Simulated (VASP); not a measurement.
A calculation with VASP 6.6.1 of KNbO3 (ASE script, Cartesian positions):

run.py

```python
from ase.calculators.vasp import Vasp
from ase.dft.bandgap import bandgap
from ase.io import read

atoms = read('KNbO3.xyz')
calc = Vasp(
    directory='calc',
    xc='lda',
    pp='LDA',
    setups='recommended',
    pp_version='54',
    prec='Accurate',
    encut=520,
    ediff=1e-06,
    ismear=0,
    sigma=0.02,
    lreal=False,
    lasph=True,
    nelm=60,
    algo='Normal',
    isif=2,
    lwave=False,
    lcharg=False,
    kpts=[7, 7, 7],
    gamma=True,
)
atoms.calc = calc

print('energy (eV):', atoms.get_potential_energy())
print('free energy (eV):', atoms.get_potential_energy(force_consistent=True))
print('forces (eV/A):')
print(atoms.get_forces())
print('stress (eV/A^3, Voigt):', atoms.get_stress())
print('Fermi level (eV):', calc.get_fermi_level())
gap, top, bottom = bandgap(calc)
print('band gap (eV):', gap, 'from (spin, k, band)', top, 'to', bottom)
```

The input KNbO3.xyz:

```xyz
5
Lattice="4.0291827800 0.0000000000 0.0000000000 0.0000000000 4.0291827800 0.0000000000 0.0000000000 0.0000000000 4.0291827800" Properties=species:S:1:pos:R:3 pbc="T T T"
Nb     2.0145913900      2.0145913900      2.0145913900
K      0.0000000000      0.0000000000      0.0000000000
O      2.0145913900      2.0145913900      0.0000000000
O      2.0145913900      0.0000000000      2.0145913900
O      0.0000000000      2.0145913900      2.0145913900
```

Potentials or basis: VASP PAW LDA potentials, release 54 (Nb_sv, K_sv, O).

Launch:

```console
$ python run.py
```

Measurements of this composition are mostly on another form, of space group No. 38.

Q: Write the same calculation in another form: native input, structure from a POSCAR.

A: As run:

File INCAR:

```
PREC = Accurate
ENCUT = 520
EDIFF = 1E-7
ISMEAR = 0
SIGMA = 0.02
LREAL = False
LASPH = True
NELM = 100
ALGO = Normal
ISIF = 2
LWAVE = False
LCHARG = False
GGA = CA
```

Contents of KPOINTS:

```
Automatic mesh
0
Gamma
  7 7 7
```

The input POSCAR:

```
KNbO3
4.0292
    0.999995726199      0.000000000000      0.000000000000
    0.000000000000      0.999995726199      0.000000000000
    0.000000000000      0.000000000000      0.999995726199
Nb K O
1 1 3
Direct
    0.5000000000      0.5000000000      0.5000000000
    0.0000000000      0.0000000000      0.0000000000
    0.5000000000      0.5000000000      0.0000000000
    0.5000000000      0.0000000000      0.5000000000
    0.0000000000      0.5000000000      0.5000000000
```

Potentials or basis: VASP PAW LDA potentials, release 54 (Nb_sv, K_sv, O).

Launch:

```bash
$ cat potpaw_LDA.54/Nb_sv/POTCAR potpaw_LDA.54/K_sv/POTCAR potpaw_LDA.54/O/POTCAR > POTCAR
$ mpirun -np 1 vasp_std > vasp.out
```

Both were run:

|  | ASE script, Cartesian positions | native input, structure from a POSCAR |
| --- | --- | --- |
| Pressure | -10.0 GPa | -10.0 GPa |
| Band gap on the k mesh | 1.48 eV, indirect (least direct gap 2.09 eV) | 1.48 eV, indirect (least direct gap 2.09 eV) |

Keys that steer only the numerical path or the files written may differ.

Caveat: an odd mesh through Γ misses points on the zone boundary, where band edges often lie.

Run times: of two timed runs behind this (LDA single point; inputs of 5 atoms), the shorter took 16 s of wall time and the longer 17 s, on one MPI rank of Intel Xeon 6975P-C (Granite Rapids). The hosts were shared, so the times are rough.
